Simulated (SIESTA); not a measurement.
# PdRh under changes of volume

One of the cells (14.811 Å³/atom); the others are scaled copies at fixed shape and fractional positions:

```
Pd Rh
1.0
     1.37921    0.79629    4.49525
    -1.37921    0.79629    4.49525
     0.00000   -1.59258    4.49525
Pd Rh
1 1
Cartesian
  0.0000 0.0000 0.0000
  0.0000 0.0000 6.7429
```

The cell comes from a database or a generator and needn't be the stable form of this composition.

* Program: SIESTA 5.4.2
* Functional: LDA
* Potentials or basis: PseudoDojo 0.4 standard (LDA files)
* Basis: DZP (energy shift 0.003 Ry; two zetas on semicore shells)
* Grid cutoff: 800 Ry
* Energy shift: 0.003 Ry
* k mesh: 11 × 11 × 11
* Occupations: fermi-dirac, width 0.05 eV
* Spin: no spin polarisation

```tsv
volume (Å³/atom)	energy over the lowest point (meV/atom)	pressure (GPa)
13.922	0.00	-1.8
14.218	8.23	-6.8
14.515	25.06	-11.2
14.811	?	?
15.107	80.70	-18.3
15.403	117.46	-21.2
15.699	159.20	-23.7
```

Task: What does the run at 14.811 Å³/atom give?

Result: Energy over the lowest point 49.58 meV/atom; pressure -15.1 GPa.

Worked out: A Birch-Murnaghan fit of order 3 (a polynomial in V^(-2/3)) to the other rows has its minimum at 13.82 Å³/atom, just outside them, with B0 = V·E''(V) = 264 GPa and B' = 5.4 at fixed shape and positions, which overstates the stiffness. It gives 49.60 meV/atom at 14.811 Å³/atom, against the run's 49.58, and -dE/dV = -15.1 GPa, against -15.1.

Energies are extrapolated to zero smearing.

Caveats: the basis of atomic orbitals isn't converged, which shifts pressures, moduli and gaps.

Time and hardware: 6 of the runs behind this (LDA single point; inputs of 2 atoms) took 4 to 4.7 min of wall time each (median 4.3 min), on one thread of Arm Neoverse V1. Launch command of the longest: `siesta < PdRh.fdf > PdRh.out 2>&1`. The hosts were shared with other jobs.
